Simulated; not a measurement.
GdIn

```
Gd In
1.0
     3.83809    0.00000    0.00000
     0.00000    3.83809    0.00000
     0.00000    0.00000    3.71191
Gd In
1 1
Direct
  0.00000 0.00000 0.00000
  0.50000 0.50000 0.50000
```

Atoms are numbered in the order listed.

The conventional cell has a = 3.838 Å, b = 3.838 Å, c = 3.712 Å, α = 90.00°, β = 90.00°, γ = 90.00°. Gd (atom 1) is surrounded by 8 In at 3.29 Å and 2 Gd at 3.71 Å. Around In (atom 2) lie 8 Gd at 3.29 Å and 2 In at 3.71 Å.

Structure from Materials Project entry mp-19819 (possibly hypothetical), not relaxed further.

Where the f shell is localised, expect the real compound to differ from this run without U.

The magnetic state is the one reached from the start moments; no search over orders was made, so it needn't be the ground state.

Spin–orbit coupling is left out, though it moves levels of the heavy atoms by tenths of an eV or more.

Methods: DFT, PBEsol, all-electron LAPW, scalar-relativistic; DFT, PBEsol, PAW with the program's default frozen-core files, scalar-relativistic.

For LAPW: a Γ-centred 9×9×9 k mesh, Fermi–Dirac smearing of 0.05 eV, basis error target 0.25 meV/atom, spin-polarised from start moments Gd1 7 μB. PAW takes a cutoff of 420 eV at this cell (files made with PBE, cores remade for this functional). The runs share mesh, smearing and spin set-up. Values come from LAPW unless marked.

- Moments in the spheres: Gd1 7.13, In2 -0.03 μB
- Volume per atom: 27.34 Å³

(1) Give the computed value. Stress xx, yy, zz (compression positive).

(2) Predict this quantity. Bader charges (from the PAW run).

(3) Density of states at the Fermi level (0.2 eV bin): what does the calculation give?

(4) Predict this quantity. Löwdin charges (with 0.02 e of the cell spilling out of the atomic basis, so their sizes and signs hang on that basis).

(5) Moment of the cell: what does the calculation give?

(6) Pressure at this cell: what does the calculation give?

(7) Band gap: what does the calculation give?

## Answers

(1) -2.44, -2.44, -1.75 GPa.

(2) Gd1 +1.08, In2 -1.08 e.

(3) 1.37 states/eV per cell.

(4) Gd1 0.41, In2 -0.38 e.

(5) 7.20 μB.

(6) -2.21 GPa.

(7) none: bands cross the Fermi level, a metal.

Run times: of two timed runs behind this (inputs of 2 atoms), the shorter took 31 s of wall time and the longer 1.9 min, on one thread (processor not recorded). Launch command: `dft run input.yaml --threads 1 --pin off --max-ram 3072MiB --backend cpu --events-out ev --progress --plain --runs-dir out`. The program was a development build.
